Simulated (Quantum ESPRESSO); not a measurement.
The system is GaHO2.

```
CELL_PARAMETERS angstrom
2.96465 0.00000 0.00000
0.00000 4.33356 0.00000
0.00000 0.00000 4.90007
ATOMIC_POSITIONS crystal
Ga 0.00000 0.77525 0.00125
Ga 0.50000 0.22475 0.50125
O 0.50000 0.00880 0.85026
O 0.00000 0.99120 0.35026
O 0.50000 0.49504 0.14305
O 0.00000 0.50496 0.64305
H 0.00000 0.69493 0.51875
H 0.50000 0.30507 0.01875
```

The cell comes from a database or a generator and needn't be the stable form of this composition.

```yaml
Program: Quantum ESPRESSO 7.5
Task: single point
Functional: PBE
Potentials_or_basis: SSSP 1.3 efficiency PBE
Cutoff: 952 eV
Density_cutoff: 7619 eV
k_mesh: 9 × 6 × 6
Occupations: fermi-dirac, width 0.05 eV
Spin: no spin polarisation
```

On this cell: pressure 7.4 GPa; largest force 0.253 eV/Å; band gap on the k mesh 3.41 eV, direct.

The same run follows on a disturbed copy (atoms moved at random, drawn with an rms of 0.05 Å):

```
Ga O H
1.0
     2.96465    0.00000    0.00000
     0.00000    4.33356    0.00000
     0.00000    0.00000    4.90007
Ga O H
2 4 2
Direct
  0.99554 0.78101 0.99985
  0.49285 0.21759 0.50054
  0.49481 0.99270 0.84539
  0.00348 0.98745 0.34984
  0.50970 0.49160 0.14218
  0.02120 0.50357 0.62424
  0.00631 0.69654 0.52452
  0.49439 0.30496 0.01786
```

What does the disturbed cell give?

The energy moves by +24.6 meV/atom; pressure 10.9 GPa; largest force 2.905 eV/Å; band gap on the k mesh 3.51 eV, indirect (least direct gap 3.52 eV).

Forces in eV/Å, atoms in the order of the input:
```
Ga   0.109 -0.864  0.391
Ga   0.620  0.407 -0.345
O    0.120  0.803 -0.208
O   -0.354  0.115 -0.179
O   -0.183  0.046 -0.283
O   -0.493 -1.902  2.139
H    0.049  1.364 -1.444
H    0.132  0.030 -0.071
```

Stress tensor (GPa, compression positive):
```
 8.86  0.01  0.49
 0.01 12.69 -2.79
 0.49 -2.79 11.21
```

Run times: of two timed runs behind this (PBE single point; inputs of 8 atoms), the shorter took 2.2 min of wall time and the longer 3.3 min, on 2 MPI ranks of Intel Xeon 6975P-C (Granite Rapids). Launch command of the longer: `OMP_NUM_THREADS=1 mpirun -n 2 pw.x -nk 2 -in pw.in > pw.out`. The hosts were shared with other jobs, which can slow a run.
